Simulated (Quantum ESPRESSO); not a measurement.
Runs of Quantum ESPRESSO 7.5 on MnSe. The structure is cubic, space group F-43m (No. 216). Conventional cell: a = 5.820 Å, b = 5.820 Å, c = 5.820 Å, α = 90.00°, β = 90.00°, γ = 90.00°. Se (site symmetry -43m) is surrounded by 4 Mn at 2.52 Å. Mn (site symmetry -43m) has 4 Se at 2.52 Å as nearest neighbours. 

| task | level | potentials or basis | U | cell | k mesh | cutoff (eV) | smearing | form of the LDA correlation | start of the occupations | hubbard projectors | q mesh | k mesh for the Wannier functions | gap on the mesh (eV) | pressure (GPa) | moment (μB) |
| --- | --- | --- | --- | --- | --- | --- | --- | --- | --- | --- | --- | --- | --- | --- | --- |
| phonons | LDA | JTH 2.0 LDA | - | relaxed | 8 × 8 × 8 | 490 | methfessel-paxton 0.272 eV | PW92 | - | - | - | - | none | - | 4.20 |
| band structure | PBEsol | PseudoDojo 0.4.1 SR PBEsol standard | - | as given | 8 × 8 × 8 | 1306 | fermi-dirac 0.05 eV | - | - | - | - | - | none | 0.0 | (b) |
| Hubbard U by linear response | LDA+U | JTH 2.0 LDA | Mn d U = 2 eV | as given | 6 × 6 × 6 | 490 | gaussian 0.2 eV | PW92 | default | ortho-atomic | 3 × 3 × 3 | - | (c) | - | 4.99 |
| Wannier functions | LDA | JTH 2.0 LDA | - | as given | 6 × 6 × 6 | 490 | fermi-dirac 0.05 eV | PW92 | - | - | - | 5 × 5 × 5 | none | - | (a) |
| phonons | PBEsol | GBRV 1.5 PBEsol | - | relaxed | 8 × 8 × 8 | 612 | methfessel-paxton 0.272 eV | - | - | - | - | - | none | 0.0 | 4.88 |
| band structure | LDA | PseudoDojo 0.4.1 SR LDA standard | - | as given | 8 × 8 × 8 | 1306 | fermi-dirac 0.05 eV | PW92 | - | - | - | - | none | -2.9 | 4.81 |
| phonons | PBEsol | GBRV 1.5 PBEsol | - | relaxed | 8 × 8 × 8 | 612 | methfessel-paxton 0.136 eV | - | - | - | - | - | none | 0.0 | 4.88 |
| phonons | LDA | GBRV 1.5 LDA | - | relaxed | 8 × 8 × 8 | 612 | methfessel-paxton 0.2 eV | PZ81 | - | - | - | - | none | 0.0 | 4.31 |

Alike in all rows: spin collinear, ferromagnetic start.

Question: Estimate the missing entries.

Answer: (a) 4.73; (b) 4.89; (c) 0.20.

Caveats: a cell with one magnetic atom can't hold antiferromagnetic order, which such compounds often take; semilocal functionals often make such compounds metallic where correlation or magnetic order opens a gap, which also shifts bond lengths (some runs); the cutoff lies well under what these potentials need, so the values aren't converged (some runs); the cutoff is low for these files, which shifts pressure and relaxed volume (some runs); the Wannier minimisation didn't converge (some runs).

A k mesh can miss the band edges, and the runs leave out spin-orbit coupling on Se.

A gap of «none» marks a metal or a gap under the smearing width.

Not every run made on this cell is shown here.

Run times: 8 timed runs behind this needed 1.9 to 32 min of wall time each (median 14 min), on one thread of various AMD EPYC, Arm Neoverse and Intel Xeon processors. Among them: PBEsol band structure (2 atoms), 1.9 min; LDA band structure (2 atoms), 6.2 min; LDA phonon run (2 runs), 12 to 32 min each; PBEsol phonon run (2 runs), 16 to 30 min each. The times give a sense of scale, and aren't a controlled comparison. The hosts were shared with other jobs, which can slow a run.
